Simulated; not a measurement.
**MnAu2: which magnetic state is lowest?**

The calculation used an electronic-structure code, DFT PBE, scalar-relativistic, plane waves, PAW.

```
CELL_PARAMETERS angstrom
-1.68150 1.68150 4.29600
1.68150 -1.68150 4.29600
1.68150 1.68150 -4.29600
ATOMIC_POSITIONS crystal
Mn 0.00000 0.00000 0.00000
Au 0.35000 0.35000 0.00000
Au 0.65000 0.65000 0.00000
```

The plane-wave cutoff is 420 eV and the Γ-centred k-mesh is 18×18×18. The occupation rule is Gaussian smearing, 0.1 eV, the list of starting moments (μB, in atom order) is 4 0 0 and the check for lower electronic states after the SCF is off.

All runs keep this geometry, which isn't relaxed for the lowest state (largest force there 2.122 eV/Å, pressure 9.0 GPa) and needn't be a stable compound; relaxing each order would shift the differences by some 30 meV/atom, going by the pressures and a bulk modulus of about 150 GPa. The large starts are 5 0 0 μB. The small starts are 0.5 0 0 μB. Site moments are spin moments in atom-centred spheres that scale with the neighbour distance. The states are those that the runs reached from these starts; a lower one can exist. No antiferromagnetic start is among these.

**Question.** Starts tried: no spin; ferromagnetic; large parallel starting moments; small parallel starting moments. Which state comes out lowest, and what are the moments?

**Answer.** The lowest state is ferromagnetic, reached from every spin-polarised start, with site moments (μB) Mn +3.80, Au +0.08 (×2).

```
                          start ends energy above lowest (meV/atom) site moments (μB) gap on mesh (eV) P (GPa)
                        no spin non-magnetic                             621           none over 0.05             metal     -2.0
                  ferromagnetic ferromagnetic                            0.00  Mn +3.80, Au +0.08 (×2) metal      9.0
large parallel starting moments ferromagnetic                            0.00  Mn +3.80, Au +0.08 (×2) metal      9.0
small parallel starting moments ferromagnetic                            0.00  Mn +3.80, Au +0.08 (×2) metal      9.0
```

Cost: 4 runs of about 7.6 core-minutes in all, on Arm Neoverse V2 (shared hosts).